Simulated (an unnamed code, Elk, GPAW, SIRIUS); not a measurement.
# One calculation of As, 5 ways

```
As
1.0
     2.70368    0.00000    0.00000
     0.00000    2.70368    0.00000
     0.00000    0.00000    2.70368
As
1
Direct
  0.50000 0.50000 0.50000
```

This isn't the form of As at room conditions, which is rhombohedral.

Alike in all runs: task equation of state; functional PBEsol; k mesh 10 × 10 × 10; occupations fermi-dirac, width 0.05 eV; no spin polarisation; no spin-orbit coupling.

```json
{"program and potentials": "Elk, all-electron APW+lo, large basis", "plane-wave cutoff (eV)": "-", "notes": "-", "equilibrium volume (Å³/atom)": "19.42", "bulk modulus (GPa)": "91.0"}
{"program and potentials": "SIRIUS, all-electron FP-LAPW, apw+lo standard", "plane-wave cutoff (eV)": "-", "notes": "-", "equilibrium volume (Å³/atom)": "19.41", "bulk modulus (GPa)": "90.6"}
{"program and potentials": "unnamed code, all-electron LAPW, scalar-relativistic", "plane-wave cutoff (eV)": "-", "notes": "-", "equilibrium volume (Å³/atom)": "19.42", "bulk modulus (GPa)": "91.0"}
{"program and potentials": "GPAW, PAW data sets generated for this functional", "plane-wave cutoff (eV)": "600", "notes": "-", "equilibrium volume (Å³/atom)": "19.44", "bulk modulus (GPa)": "92.0"}
{"program and potentials": "SIRIUS, PseudoDojo 0.4.1 PBEsol standard (scalar relativistic)", "plane-wave cutoff (eV)": "1152", "notes": "-", "equilibrium volume (Å³/atom)": "19.42", "bulk modulus (GPa)": "90.9"}
```

The equilibrium volume spans 19.41 (SIRIUS, all-electron FP-LAPW, apw+lo standard) to 19.44 Å³/atom (GPAW, PAW data sets generated for this functional), with all-electron results at 19.41 to 19.42. The bulk modulus spans 90.6 (SIRIUS, all-electron FP-LAPW, apw+lo standard) to 92.0 GPa (GPAW, PAW data sets generated for this functional), with all-electron results at 90.6 to 91.0.

Differences between rows come from potentials, basis sets and numerical settings, since the functional is the same but for its coding. Runs on potential files found faulty are left out.

Wall-clock times: PBEsol equation of state in the unnamed code, 18 s on one thread. The hosts were shared, so the times are rough. The unnamed code was a development build.
